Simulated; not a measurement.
BiSI (Pnma) from a database structure at its r2SCAN+rVV10 geometry, run in a plane-wave code at 3 levels of theory. Calculated for a static, non-magnetic cell.

The PBE+SOC input:
```yaml
crystal:
  lattice:
    - [8.5724913026, 0.0, 0.0]
    - [0.0, 4.1743712667, 0.0]
    - [0.0, 0.0, 10.3589206994]
  atoms:
    - { symbol: Bi, position: [0.8697957673, 0.25, 0.8769488322] }
    - { symbol: Bi, position: [0.1302042327, 0.75, 0.1230511678] }
    - { symbol: Bi, position: [0.3697957673, 0.25, 0.6230511678] }
    - { symbol: Bi, position: [0.6302042327, 0.75, 0.3769488322] }
    - { symbol: S, position: [0.8409632244, 0.75, 0.0480797972] }
    - { symbol: S, position: [0.6590367756, 0.25, 0.5480797972] }
    - { symbol: S, position: [0.3409632244, 0.75, 0.4519202028] }
    - { symbol: S, position: [0.1590367756, 0.25, 0.9519202028] }
    - { symbol: I, position: [0.9908057957, 0.25, 0.3284988731] }
    - { symbol: I, position: [0.5091942043, 0.75, 0.8284988731] }
    - { symbol: I, position: [0.4908057957, 0.25, 0.1715011269] }
    - { symbol: I, position: [0.0091942043, 0.75, 0.6715011269] }
kpoints:
  mp_grid: { grid: [4, 6, 4] }
  band_path:
    path:
      - [0.0, 0.0, 0.0]
      - [0.5, 0.0, 0.0]
      - [0.5, 0.5, 0.0]
      - [0.0, 0.5, 0.0]
      - [0.0, 0.0, 0.5]
      - [0.5, 0.0, 0.5]
      - [0.5, 0.5, 0.5]
      - [0.0, 0.5, 0.5]
      - [0.0, 0.0, 0.416667]
      - [0.270833, 0.0, 0.424479]
      - [0.0, 0.0, 0.4]
    npoints: 1
hamiltonian:
  xc: pbe
scf:
  occupations: { method: fixed }
  n_extra_bands: 14
magnetization:
  noncollinear: true
  spin_orbit: true
output:
  forces: true
  stress: true
  eigenvalues: true
```

Main results, then, where recorded, the levels near the gap in eV from the Fermi energy (columns number the bands from 0), one row a point of the path (Γ, X, S, Y, Z, U, R, T, Γ–Z (0.83), (0.271, 0, 0.424), Γ–Z (0.80)):
```
Crystal: 12 atoms, lattice volume = 370.692 Å³
Symmetry: 8 space group operations + 8 with time reversal
Magnetic group: BNS 62.442 (UNI 540)
```
```
Basis set: ecut = 420 eV, 7231 PW (Γ)
Bands: 166, of which v1, the nominal top of the filled ones, is band 152 counted from 1 (151 counted from 0)
k-points: 36 of 96
Free energy (F): -83429.478894 eV
Fermi energy:    6.966866 eV
--- Forces (eV/Å), atoms counted from 1 ---
  atom   1  Bi    -0.12608      0.00000    -0.10866
  atom   2  Bi      0.12608      0.00000      0.10866
  atom   3  Bi    -0.12608      0.00000      0.10866
  atom   4  Bi      0.12608      0.00000    -0.10866
  atom   5  S     -0.20017      0.00000      0.10981
  atom   6  S       0.20017      0.00000      0.10981
  atom   7  S     -0.20017      0.00000    -0.10981
  atom   8  S       0.20017      0.00000    -0.10981
  atom   9  I     -0.04899      0.00000      0.10037
  atom  10  I       0.04899      0.00000      0.10037
  atom  11  I     -0.04899      0.00000    -0.10037
  atom  12  I       0.04899      0.00000    -0.10037
--- Stress (GPa, compression-positive) ---
        2.101153       0.000000       0.000000
        0.000000       2.148147       0.000000
        0.000000       0.000000       2.154888
  P = ⅓ Tr σ = 2.1347 GPa (21.347 kbar)
```

The PBE+SOC gap is indirect, 1.10 eV (Γ–Z (0.83 of the way from Γ) to k = (0.271, 0, 0.424)), below the direct gap of 1.12 eV at Γ–Z (0.80 of the way from Γ).

r2SCAN. Against the first input these blocks differ (the band path and keys that only write files left aside):
```yaml
hamiltonian:
  xc: r2scan
scf:
  occupations: { method: fixed }
  n_extra_bands: 7
```
(magnetization left out)

```
Basis set: ecut = 500 eV, 9477 PW (Γ)
Bands: 83, of which v1, the nominal top of the filled ones, is band 76 counted from 1 (75 counted from 0)
k-points: 36 of 96
Free energy (F): -83385.344807 eV
Fermi energy:    6.644619 eV
--- Forces (eV/Å), atoms counted from 1 ---
  atom   1  Bi      0.02870      0.00000      0.01690
  atom   2  Bi    -0.02870      0.00000    -0.01690
  atom   3  Bi      0.02870      0.00000    -0.01690
  atom   4  Bi    -0.02870      0.00000      0.01690
  atom   5  S       0.02333      0.00000    -0.01842
  atom   6  S     -0.02333      0.00000    -0.01842
  atom   7  S       0.02333      0.00000      0.01842
  atom   8  S     -0.02333      0.00000      0.01842
  atom   9  I       0.00888      0.00000    -0.00853
  atom  10  I     -0.00888      0.00000    -0.00853
  atom  11  I       0.00888      0.00000      0.00853
  atom  12  I     -0.00888      0.00000      0.00853
--- Stress (GPa, compression-positive) ---
        0.941173       0.000000       0.000000
        0.000000       0.894574       0.000000
        0.000000       0.000000       0.918375
  P = ⅓ Tr σ = 0.9180 GPa (9.180 kbar)
```
```tsv
band_72	band_73	band_74	band_75	band_76	band_77	band_78
-0.561	-0.497	-0.381	-0.218	2.349	2.463	2.848
-0.288	-0.288	-0.056	-0.056	2.633	2.633	2.745
-0.599	-0.599	-0.599	-0.599	3.396	3.396	3.396
-0.683	-0.683	-0.600	-0.600	2.797	2.797	3.664
-0.420	-0.420	-0.005	-0.005	2.237	2.237	2.790
-0.143	-0.143	-0.142	-0.142	2.176	2.176	2.939
-0.429	-0.429	-0.429	-0.429	3.085	3.085	3.085
-0.598	-0.598	-0.102	-0.102	2.714	2.714	3.002
-0.408	-0.387	-0.080	0.023	2.185	2.341	2.704
-0.320	-0.286	-0.106	-0.008	2.119	2.210	2.844
-0.402	-0.383	-0.100	0.023	2.182	2.367	2.688
```

The r2SCAN gap is indirect, 2.10 eV (Γ–Z (0.83 of the way from Γ) to k = (0.271, 0, 0.424)), below the direct gap of 2.13 eV at k = (0.271, 0, 0.424). The mean pressure at these positions is +0.92 GPa, compression counted positive.

HSE06. Against the first input these blocks differ (the band path and keys that only write files left aside):
```yaml
kpoints:
  mp_grid: { grid: [2, 4, 2] }
hamiltonian:
  xc: hse06
scf:
  occupations: { method: fixed }
  n_extra_bands: 7
```
(magnetization left out)

```
Basis set: ecut = 420 eV, 7231 PW (Γ)
Bands: 83, of which v1, the nominal top of the filled ones, is band 76 counted from 1 (75 counted from 0)
k-points: 12 of 16
Exchange kernel: α = 0.2500, screened, ω = 0.2079 Å⁻¹, Wigner–Seitz truncation, v(0) = 1041.3281 eV·Å³, q-mesh 2×4×2
hybrid outer 1: dexx = +4.317e-2 eV, tail = 1.36e-4 eV
hybrid outer 2: dexx = +3.694e-6 eV, tail = 4.06e-8 eV, Δε = 2.90e-3 eV, ΔF = 9.67e-3 eV/Å
hybrid outer 3: dexx = +1.465e-9 eV, tail = 8.84e-10 eV, Δε = 3.80e-5 eV, ΔF = 9.61e-5 eV/Å
Free energy (F): -83286.447503 eV
Fermi energy:    6.323942 eV
--- Forces (eV/Å), atoms counted from 1 ---
  atom   1  Bi      0.17478      0.00000      0.09922
  atom   2  Bi    -0.17478      0.00000    -0.09922
  atom   3  Bi      0.17478      0.00000    -0.09922
  atom   4  Bi    -0.17478      0.00000      0.09922
  atom   5  S       0.17006      0.00000    -0.08486
  atom   6  S     -0.17006      0.00000    -0.08486
  atom   7  S       0.17006      0.00000      0.08486
  atom   8  S     -0.17006      0.00000      0.08486
  atom   9  I       0.00707      0.00000    -0.10278
  atom  10  I     -0.00707      0.00000    -0.10278
  atom  11  I       0.00707      0.00000      0.10278
  atom  12  I     -0.00707      0.00000      0.10278
--- Stress (GPa, compression-positive) ---
        0.182760       0.000000       0.000000
        0.000000       0.121900       0.000000
        0.000000       0.000000       0.308122
  P = ⅓ Tr σ = 0.2043 GPa (2.043 kbar)
```
```tsv
band_72	band_73	band_74	band_75	band_76	band_77	band_78
-0.556	-0.492	-0.404	-0.256	2.753	2.898	3.322
-0.307	-0.307	-0.074	-0.074	3.055	3.055	3.184
-0.626	-0.626	-0.626	-0.626	3.860	3.860	3.860
-0.719	-0.719	-0.619	-0.619	3.241	3.241	4.145
-0.408	-0.408	0.000	0.000	2.628	2.628	3.250
-0.158	-0.158	-0.131	-0.131	2.563	2.563	3.373
-0.438	-0.438	-0.438	-0.438	3.538	3.538	3.538
-0.649	-0.649	-0.077	-0.077	3.158	3.158	3.397
-0.405	-0.374	-0.077	0.027	2.576	2.734	3.158
-0.317	-0.288	-0.107	-0.013	2.503	2.598	3.300
-0.400	-0.370	-0.097	0.026	2.573	2.760	3.141
```

HSE06 gives an indirect gap of 2.48 eV, from Γ–Z (0.83 of the way from Γ) to k = (0.271, 0, 0.424); the least direct gap is 2.52 eV at k = (0.271, 0, 0.424). The mean stress, +0.2 GPa, is small, and the program warns that its thresholds are loose for a hybrid's stress.

Small level splittings and stresses of the hybrids carry the error of their coarser meshes.

Totals of different functionals, or with and without spin-orbit coupling, can't be compared.

Only the levels marked +SOC include spin-orbit coupling.

The meshes of the hybrids are coarse, so their gaps aren't converged to the digits shown.

Cost: 6 timed runs behind this (inputs of 12 atoms) needed 7.1 to 83 s of wall time each (median 16 s), on one NVIDIA H100 GPU, with 2 threads of AMD EPYC 7R13 (Zen 3). For example: r2SCAN single point, 7.1 s; PBE band structure, 11 s; r2SCAN+rVV10 relaxation, 23 s; HSE06 single point, 83 s. The times give a sense of scale, and aren't a controlled comparison. The hosts were shared, and the program was a development build.
